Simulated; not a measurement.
# NiTe (P6_3/mmc): equation of state, part 2 of 2

How stiff is NiTe (P6_3/mmc)? Energies and pressures are computed at volumes on both sides of the relaxed cell and fitted.

DFT PBE, scalar-relativistic, plane waves, PAW.

## 4. Scaling the volume by 0.960

Contents of input.yaml:

```yaml
crystal:
  lattice:
    - [3.9765170286, 0.0, 0.0]
    - [-1.9882585143, 3.4437647653, 0.0]
    - [0.0, 0.0, 5.212063949]
  atoms:
    - { symbol: Ni, position: [0.0, 0.0, 0.0] }
    - { symbol: Ni, position: [0.0, 0.0, 0.5] }
    - { symbol: Te, position: [0.3333333333, 0.6666666667, 0.25] }
    - { symbol: Te, position: [0.6666666667, 0.3333333333, 0.75] }
basis:
  ecutwfc: 420
  ecutrho_ratio: 4
kpoints:
  mp_grid: { grid: [10, 10, 6] }
hamiltonian:
  xc: pbe
scf:
  occupations: { method: gaussian, width: 0.05 }
output:
  forces: true
  stress: true
  eigenvalues: true
relax:
  f_tol: 0.01
  max_steps: 40
  cell: { stress_tol: 0.1, fix: [volume] }
```

Run with:

```
dft run input.yaml --threads 2 --pin off --max-ram 5120MiB --backend cpu --events-out ev --progress --plain --runs-dir out
```

The log of the run:

```text
Warning: RAYON_NUM_THREADS=2 ignored (pool sized by the plan → 2); use --threads N
Engine: dft, x86_64-unknown-linux-gnu
Pseudopotentials: kind: paw
Pseudopotential: Ni, paw, valence charge 18, recommended cutoff 420 eV (normal), Ni.paw
Pseudopotential: Te, paw, valence charge 16, recommended cutoff 420 eV (normal), Te.paw
Functional definition: PBE
  parameter kappa = 0.804
  parameter beta = 0.06672455060314922
  exchange = pbe_x(kappa = kappa, mu = beta*pi^2/3)
  correlation = pbe_c(beta = beta)
Crystal: 4 atoms, lattice volume = 71.375 Å³
Basis set: ecut = 420 eV, 1409 PW (Γ), exchange–correlation on 54×54×72 points (8 copies of the dense FFT grid, shifted against one another)
Bands: 41, of which v1, the nominal top of the filled ones, is band 34 counted from 1 (33 counted from 0)
Symmetry: 24 space group operations
Space group: P63/mmc (ITA 194), of the structure as read, at distance tolerance 4.1e-5 Å
k-points: 56 of 600
Non-local potential: Ni, projectors of the file, l = 0: 3, l = 1: 2, l = 2: 3, l = 3: 1
Non-local potential: Te, projectors of the file, l = 0: 2, l = 1: 2, l = 2: 2, l = 3: 2
PAW form: soft (Blöchl's): semilocal exchange-correlation on the pseudo side does not see the compensation charge
PAW one-centre angular grid: Ni, 590 points (default); XC on 64 Gauss nodes
PAW one-centre angular grid: Te, 590 points (default); XC on 64 Gauss nodes
Initial density: superposition of atomic densities (neutral atoms: chi_scale 0, normalization atom), corrected by the library's trained network
Initial wavefunctions: pseudopotential atomic-orbital guess
Functional: x = pbe(κ = 0.804, μ = 0.2195149727645171), c = pbe(β = 0.06672455060314922)
SCF iter   1: F=—  HF=-25640.021220 eV  |F-HF|=—  |Δ(HF+E_count)|=         —  Δρ=1.63e-3  dr2=8.99e-4  ethr=1.77e-3  ⟨swp⟩=6.2  Hψ=8875  notcnv=0  defer=19
preconditioner: auto → LDOS  [metal: Δε(μ)=0.006 eV  Ē_g=8.143 eV  σ=0.050 eV  W_gap=0.07  n_scr=22 (ndim 8)  ℏωp=24.9 eV  f_vac=0.011  D(μ)=3.25/eV (n_scr^D=22)  β→1.0]
SCF iter   2: F=—  HF=-25640.021171 eV  |F-HF|=—  |Δ(HF+E_count)|=   4.89e-5  Δρ=3.20e-4  dr2=4.02e-5  ethr=1.32e-6  ⟨swp⟩=2.5  Hψ=4756  notcnv=0  defer=50
SCF iter   3: F=—  HF=-25640.021156 eV  |F-HF|=—  |Δ(HF+E_count)|=   1.51e-5  Δρ=6.21e-4  dr2=2.01e-4  ethr=5.91e-8  ⟨swp⟩=2.0  Hψ=4075  notcnv=0  defer=50
SCF iter   4: F=—  HF=-25640.021136 eV  |F-HF|=—  |Δ(HF+E_count)|=   1.98e-5  Δρ=1.81e-4  dr2=2.79e-5  ethr=5.91e-8  ⟨swp⟩=2.0  Hψ=2808  notcnv=0  defer=50
SCF iter   5: F=—  HF=-25640.021138 eV  |F-HF|=—  |Δ(HF+E_count)|=   1.83e-6  Δρ=2.91e-4  dr2=3.70e-5  ethr=4.10e-8  ⟨swp⟩=2.1  Hψ=2973  notcnv=0  defer=50
SCF iter   6: F=-25640.021132 eV  HF=-25640.021132 eV  |F-HF|=4.83e-8  |Δ(HF+E_count)|=   5.37e-6  Δρ=1.18e-5  dr2=7.14e-8  ethr=1.47e-10  ⟨swp⟩=8.6  Hψ=13177  notcnv=0
SCF 1 converged in 6 iterations: F = -25640.021132 eV  dr2 = 7.14e-8
relax step   1: F+E_penalty+E_count = -25640.02113216 eV  Δ(F+E_penalty+E_count) = +0.000e0 eV  max|allowed force component| = 2.891e-18 eV/Å  Δτ_max = 0.0000 Å  P = +4.540 GPa  Ω = 71.375 Å³  fix = [volume]  reactions: volume +4.540 GPa  (6 SCF iters, dr2 threshold 1.00e-7 eV, accepted)
Initial density: handed on by an earlier stage of this run
Initial wavefunctions: those handed on with the density
iter 1 solved again at ethr=7.55e-9 eV; its pass at ethr=3.10e-3 eV (dr2=5.13e-6 eV) is discarded
SCF iter   1: F=—  HF=-25640.021235 eV  |F-HF|=—  |Δ(HF+E_count)|=         —  Δρ=1.59e-4  dr2=7.61e-6  ethr=7.55e-9  ⟨swp⟩=3.0  Hψ=11867  notcnv=0
preconditioner: auto → LDOS  [metal: Δε(μ)=0.005 eV  Ē_g=8.141 eV  σ=0.050 eV  W_gap=0.05  n_scr=22 (ndim 8)  ℏωp=24.9 eV  f_vac=0.010  D(μ)=3.25/eV (n_scr^D=22)  β→1.0]
SCF iter   2: F=—  HF=-25640.021204 eV  |F-HF|=—  |Δ(HF+E_count)|=   3.07e-5  Δρ=1.20e-4  dr2=4.84e-6  ethr=7.55e-9  ⟨swp⟩=2.0  Hψ=4197  notcnv=0
SCF iter   3: F=—  HF=-25640.021203 eV  |F-HF|=—  |Δ(HF+E_count)|=   1.12e-6  Δρ=4.67e-5  dr2=8.24e-7  ethr=7.11e-9  ⟨swp⟩=2.1  Hψ=3969  notcnv=0
SCF iter   4: F=-25640.021203 eV  HF=-25640.021203 eV  |F-HF|=3.44e-9  |Δ(HF+E_count)|=   1.45e-7  Δρ=4.26e-6  dr2=5.29e-9  ethr=8.24e-11  ⟨swp⟩=3.8  Hψ=9683  notcnv=0
SCF 2 converged in 4 iterations: F = -25640.021203 eV  dr2 = 5.29e-9
relax step   2: F+E_penalty+E_count = -25640.02120264 eV  Δ(F+E_penalty+E_count) = -7.049e-5 eV  max|allowed force component| = 9.252e-18 eV/Å  Δτ_max = 0.0000 Å  P = +4.530 GPa  Ω = 71.375 Å³  energy of the carried Pulay correction = -1.323e-7 eV  fix = [volume]  reactions: volume +4.530 GPa  (4 SCF iters, dr2 threshold 5.61e-8 eV, accepted)
Initial wavefunctions: pseudopotential atomic-orbital guess (no wavefunctions were taken with the density)
iter 1 solved again at ethr=8.23e-8 eV; its pass at ethr=3.10e-3 eV (dr2=5.60e-5 eV) is discarded
SCF iter   1: F=—  HF=-25640.021234 eV  |F-HF|=—  |Δ(HF+E_count)|=         —  Δρ=4.20e-6  dr2=5.08e-9  ethr=8.23e-8  ⟨swp⟩=3.5  Hψ=15745  notcnv=0
eigensolver tolerance schedule: the retry pair's looser diagonalisation over-reported the residual by 11015.46 of it (diagonalisation noise at 0.41 of the residual, at the tolerance the schedule requests for it); recorded, not acted on — ethr = c·dr2/N_el stays at c = 1.0e-1
preconditioner: auto → LDOS  [metal: Δε(μ)=0.005 eV  Ē_g=8.140 eV  σ=0.050 eV  W_gap=0.05  n_scr=22 (ndim 8)  ℏωp=24.9 eV  f_vac=0.010  D(μ)=3.25/eV (n_scr^D=22)  β→1.0]
SCF iter   2: F=—  HF=-25640.021201 eV  |F-HF|=—  |Δ(HF+E_count)|=   3.22e-5  Δρ=4.80e-6  dr2=9.49e-9  ethr=7.47e-12  ⟨swp⟩=3.0  Hψ=5445  notcnv=0
SCF iter   3: F=—  HF=-25640.021201 eV  |F-HF|=—  |Δ(HF+E_count)|=   1.27e-9  Δρ=1.22e-6  dr2=4.95e-10  ethr=7.47e-12  ⟨swp⟩=2.0  Hψ=4084  notcnv=0
SCF iter   4: F=-25640.021201 eV  HF=-25640.021201 eV  |F-HF|=8.00e-11  |Δ(HF+E_count)|=  1.16e-10  Δρ=3.95e-7  dr2=7.88e-11  ethr=1.00e-12  ⟨swp⟩=5.8  Hψ=9223  notcnv=0
SCF 3 converged in 4 iterations: F = -25640.021201 eV  dr2 = 7.88e-11
relax step   3: F+E_penalty+E_count = -25640.02120136 eV  Δ(F+E_penalty+E_count) = +1.288e-6 eV  max|allowed force component| = 9.252e-18 eV/Å  Δτ_max = 0.0000 Å  P = +4.530 GPa  Ω = 71.375 Å³  fix = [volume]  reactions: volume +4.530 GPa  stress off target by 3.67e-2 GPa on what of the cell is left free  SCF on the basis re-selected at this cell (its energy is not comparable with the rows above)  (4 SCF iters)
basis re-selected at this cell: Δ(F+E_penalty+E_count) = +1.288e-6 eV, ΔP = +0.000 GPa vs the last step (what re-selecting the basis moved, of the pressure what is left beyond the Pulay correction that the steps carried, after the strain that the cell walked since its last selection, with what the two solves' SCF thresholds leave and, on support functions, any second-order correction that the steps lacked; it is no measure of the basis error at this ecutwfc). This SCF's stress stands 3.67e-2 GPa from its target on what of the cell is left free (relax.cell.stress_tol is 1.00e-1 GPa) and its largest allowed force component is 9.25e-18 eV/Å (relax.f_tol is 1.00e-2 eV/Å): within both
SCF converged after 4 iterations
Free energy (F): -25640.021201 eV
Harris-Foulkes:  -25640.021201 eV  (|F-HF|=8.00e-11)
Internal energy: -25640.017141 eV  (E = F + TS)
E sigma→0 (E₀):  -25640.019171 eV
Entropy (-TS):   -0.004060 eV (-1.015 meV/atom)
Fermi energy:    15.342752 eV
--- Per-component energies (eV) ---
  E_band       = -1013.269685
  E_kinetic    = 935.221160
  E_local      = -10232.288038  (includes V_loc(G=0)·N_el)
  E_nonlocal   = 664.612764
  E_hartree    = 4941.609445
  E_xc         = -419.652569
  E_vxc        = -429.185846  (∫ρ·V_xc dr)
  E_paw        = -12597.673923  (= ΣΔE_a)
  E_vpaw       = -1834.848314  (= ΣTr[D̂ρ^β])
  E_aug_tail   = 0.000736  (compensation charges beyond the density's cutoff)
  E_ewald      = -8931.846716
  E_smearing   = -0.004060  (= −TS)
  E_closure    = -0.000000  (closes the sum)
  Σ components = -25640.021201   (vs F -25640.021201, Δ=0.00e0)
--- Forces (eV/Å), atoms counted from 1 ---
  atom   1  Ni    -0.00000000     0.00000000     0.00000000
  atom   2  Ni    -0.00000000    -0.00000000     0.00000000
  atom   3  Te    -0.00000000     0.00000000     0.00000000
  atom   4  Te     0.00000000    -0.00000000     0.00000000
  max |Σ_I F_I| component: 3.37e-29 eV/Å
--- Stress (GPa, compression-positive) ---
        4.548500       0.000000      -0.000000
        0.000000       4.548500       0.000000
       -0.000000       0.000000       4.493466
  P = ⅓ Tr σ = 4.5302 GPa (45.302 kbar)
--- Band table (eV; the first three rows and the last of 56) ---
  k-point 0: bands = ["-87.8005", "-87.7943", "-48.2515", "-48.2515", "-48.2447", "-48.2447", "-48.2128", "-48.1398", "-22.3461", "-22.3461", "-22.3381", "-22.3337", "-22.3271", "-22.3271", "-22.3266", "-22.3266", "-22.3229", "-22.3229", "0.8838", "4.3264", "8.3368", "10.8526", "10.8526", "12.2775", "12.8480", "12.8480", "13.2657", "13.2657", "14.0922", "14.0922", "14.2327", "14.2327", "15.2128", "16.6655", "16.6655", "16.8006", "17.3565", "18.9275", "20.5280", "20.5280", "22.6729"]
  k-point 1: bands = ["-87.8001", "-87.7947", "-48.2510", "-48.2510", "-48.2452", "-48.2452", "-48.2079", "-48.1447", "-22.3453", "-22.3453", "-22.3378", "-22.3340", "-22.3298", "-22.3298", "-22.3259", "-22.3259", "-22.3217", "-22.3217", "1.0223", "3.8550", "8.9888", "10.9513", "10.9513", "12.3643", "12.9036", "12.9036", "12.9078", "12.9078", "13.8189", "13.8189", "14.8177", "14.8177", "14.9558", "16.0135", "16.6235", "16.6235", "17.7010", "19.3231", "20.3539", "20.3539", "21.9384"]
  k-point 2: bands = ["-87.7990", "-87.7958", "-48.2498", "-48.2498", "-48.2464", "-48.2464", "-48.1946", "-48.1581", "-22.3430", "-22.3430", "-22.3370", "-22.3347", "-22.3345", "-22.3345", "-22.3241", "-22.3241", "-22.3212", "-22.3212", "1.4322", "2.9520", "10.3941", "11.2398", "11.2398", "12.2763", "12.2763", "12.4914", "13.0762", "13.0762", "13.5823", "13.5823", "14.4362", "14.6617", "15.5287", "15.5287", "16.4650", "16.4650", "18.5210", "19.7193", "20.1540", "20.1540", "20.9406"]
  k-point 55: bands = ["-87.7974", "-87.7974", "-48.2484", "-48.2484", "-48.2483", "-48.2483", "-48.1763", "-48.1763", "-22.3426", "-22.3426", "-22.3362", "-22.3362", "-22.3263", "-22.3263", "-22.3244", "-22.3244", "-22.3230", "-22.3230", "3.4357", "3.4357", "8.8678", "8.8678", "9.6747", "9.6747", "12.2620", "12.2620", "13.3475", "13.3475", "13.4666", "13.4666", "13.8214", "13.8214", "14.0593", "14.0593", "17.5244", "17.5244", "20.8162", "20.8162", "21.6170", "21.6170", "23.0146"]
--- Relaxed structure (2 steps of the walk, 2 accepted, 1 SCFs on fresh bases) ---
  F+E_penalty+E_count = -25640.02120136 eV   max|allowed force component| = 9.252e-18 eV/Å   (the final SCF, on the basis selected at the relaxed cell)
  cell:  # Å, volume = 71.3750 Å³
    - [3.978760725420821, 3.9387041863691825e-33, -4.307957703841293e-34]
    - [-1.9893803627104105, 3.445707863794232, -3.5934272714646816e-20]
    - [-5.646486832742894e-34, -5.438574935065221e-20, 5.206187247708903]
  atoms:
    - { symbol: Ni, position: [-6.839060425138514e-35, 5.650768409722954e-35, 6.158564576440489e-36] }
    - { symbol: Ni, position: [-6.846079099189002e-35, 5.717604522399606e-35, 0.49999999999999994] }
    - { symbol: Te, position: [0.3333333333333333, 0.6666666666666667, 0.24999999999999997] }
    - { symbol: Te, position: [0.6666666666666666, 0.3333333333333333, 0.75] }
```

Run time: 19 s. Hardware: 2 threads of Intel Xeon at 2.70GHz, shared host; peak memory 0.49 GiB.

Relaxation path:

```tsv
step	energy from step 1 (meV/atom)	largest force component (eV/Å)	pressure (GPa)	volume (Å³/atom)
1	0.0	0.000	4.54	17.844
2	0.0	0.000	4.53	17.844
3	0.0	0.000	4.53	17.844
```

Step 1 is the start. Step 3 repeats the geometry before it on a plane-wave basis chosen anew for the final cell, which leaves the energy as it was.

Result: volume 17.844 Å³/atom, pressure 4.53 GPa, no gap.

## 5. Volume × 1.040

Edit input.yaml of step 4 so:

```diff
@@ -2,5 +2,5 @@
   lattice:
-    - [3.9765170286, 0.0, 0.0]
-    - [-1.9882585143, 3.4437647653, 0.0]
-    - [0.0, 0.0, 5.212063949]
+    - [4.0800716, 0.0, 0.0]
+    - [-2.0400358, 3.5334456549, 0.0]
+    - [0.0, 0.0, 5.3634219629]
   atoms:
```

Run with:

```
dft run input.yaml --threads 2 --pin off --max-ram 5120MiB --backend cpu --events-out ev --progress --plain --runs-dir out
```

The log of the run (excerpt; [...] marks lines left out):

```text
Warning: RAYON_NUM_THREADS=2 ignored (pool sized by the plan → 2); use --threads N
[...]
[... 4 set-up lines as earlier in the session ...]
[...]
Crystal: 4 atoms, lattice volume = 77.323 Å³
Basis set: ecut = 420 eV, 1505 PW (Γ), exchange–correlation on 60×60×72 points (8 copies of the dense FFT grid, shifted against one another)
Bands: 41, of which v1, the nominal top of the filled ones, is band 34 counted from 1 (33 counted from 0)
[... 1 set-up line as earlier in the session ...]
Space group: P63/mmc (ITA 194), of the structure as read, at distance tolerance 4.3e-5 Å
k-points: 56 of 600
[...]
SCF iter   1: F=—  HF=-25640.027003 eV  |F-HF|=—  |Δ(HF+E_count)|=         —  Δρ=1.62e-3  dr2=1.00e-3  ethr=1.77e-3  ⟨swp⟩=6.4  Hψ=8916  notcnv=0  defer=27
[...]
  atom   4  Te    -0.00000000    -0.00000000     0.00000000
[...]
--- Stress (GPa, compression-positive) ---
       -3.594759       0.000000       0.000000
       -0.000000      -3.594759       0.000000
        0.000000       0.000000      -3.557189
  P = ⅓ Tr σ = -3.5822 GPa (-35.822 kbar)
--- Band table (eV; the first three rows and the last of 56) ---
[...]
--- Relaxed structure (2 steps of the walk, 2 accepted, 1 SCFs on fresh bases) ---
  F+E_penalty+E_count = -25640.02694230 eV   max|allowed force component| = 1.735e-18 eV/Å   (the final SCF, on the basis selected at the relaxed cell)
  cell:  # Å, volume = 77.3229 Å³
    - [4.077567095523208, 0.0, 0.0]
    - [-2.038783547761604, 3.5312766903586272, 0.0]
    - [0.0, 0.0, 5.370012579028651]
  atoms:
    - { symbol: Ni, position: [-3.180090799136735e-35, 3.1936944473196562e-37, 0.0] }
    - { symbol: Ni, position: [-3.088847612635531e-35, 1.7742746929555082e-37, 0.49999999999999994] }
    - { symbol: Te, position: [0.3333333333333332, 0.6666666666666665, 0.24999999999999997] }
    - { symbol: Te, position: [0.6666666666666669, 0.3333333333333332, 0.75] }
```

It took 16 s on 2 threads of Intel Xeon at 2.70GHz, shared host; peak memory 0.5 GiB.

Relaxation path:

```tsv
step	energy from step 1 (meV/atom)	largest force component (eV/Å)	pressure (GPa)	volume (Å³/atom)
1	0.0	0.000	-3.59	19.331
2	0.0	0.000	-3.58	19.331
3	0.0	0.000	-3.58	19.331
```

Step 1 is the start. Step 3 repeats the geometry before it on a plane-wave basis chosen anew for the final cell, which leaves the energy as it was.

Read off: volume 19.331 Å³/atom, pressure -3.58 GPa, a metal on this mesh.

## 6. Energy and pressure against volume

Energies have the smearing extrapolated to zero and count from the lowest point.

```tsv
volume (Å³/atom)	energy (meV/atom)	pressure (GPa)	gap (eV)
17.844	10.00	4.53	metal
18.215	2.39	2.13	metal
18.587	0.00	0.00	metal
18.959	2.25	-1.90	metal
19.331	8.64	-3.58	metal
```

volume (Å³/atom), energy (meV/atom) and a bar:
```
    17.84       10.0 ##############################
    18.22        2.4 #######
    18.59        0.0 
    18.96        2.3 #######
    19.33        8.6 ##########################
```

## 7. Outcome

What follows sums up all 2 parts.

| quantity | value |
| --- | --- |
| V0 | 18.586 Å³/atom |
| B0 | 100 GPa |
| B0′ | 4.8 |
| scatter of the fit | 0.001 meV/atom |

What this shows: The fitted minimum lies at 18.59 Å³/atom, and the bulk modulus is 100 GPa. One per cent of compression takes about 1.0 GPa. These are values at 0 K without zero-point motion. Spin polarisation wasn't allowed in this run. Spin–orbit coupling is left out, though the cell holds Te; it can open a gap where p bands cross.
